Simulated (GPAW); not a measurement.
Crystal: BiClO.

```xyz
6
Lattice="3.8855 0.0000 0.0000 0.0000 3.8855 0.0000 0.0000 0.0000 7.3489" Properties=species:S:1:pos:R:3 pbc="T T T"
Bi    0.0000    1.9428    4.9308
Bi    1.9428    0.0000    2.4181
Cl    1.9428    0.0000    6.2671
Cl    0.0000    1.9428    1.0818
O     1.9428    1.9428    3.6745
O     0.0000    0.0000    3.6745
```

Base run:

* Program: GPAW 26.7.0
* Functional: PBEsol
* Potentials or basis: PAW data sets generated in the run's folder for this functional
* Cutoff: 800 eV
* Basis: pw
* k mesh: 7 × 7 × 4
* Occupations: fermi-dirac, width 0.05 eV
* Spin: no spin polarisation

Its results: band gap on the k mesh 2.48 eV, indirect (least direct gap 2.89 eV); pressure -0.5 GPa; largest force 0.090 eV/Å.

**Question.** The run is repeated on the same cell with these changes: k mesh from 7 × 7 × 4 to 5 × 5 × 3. What comes out?

**Answer.** Band gap on the k mesh 2.60 eV, indirect (least direct gap 3.05 eV); pressure -0.5 GPa; largest force 0.090 eV/Å.

Caveats: spin-orbit coupling is left out, which as a rule narrows the gap of such compounds by several tenths of an eV; an odd mesh through Γ misses points on the zone boundary, where band edges often lie (some runs); the mesh misses the band edges, which the band path finds closer together (some runs).

Wall time of the runs with 6 atoms in the input: PBEsol single point, 2.8 min; PBEsol band structure, 7.4 min. They ran on one thread of Arm Neoverse V2. Each time covers all that its run computed. The hosts were shared with other jobs, which can slow a run.
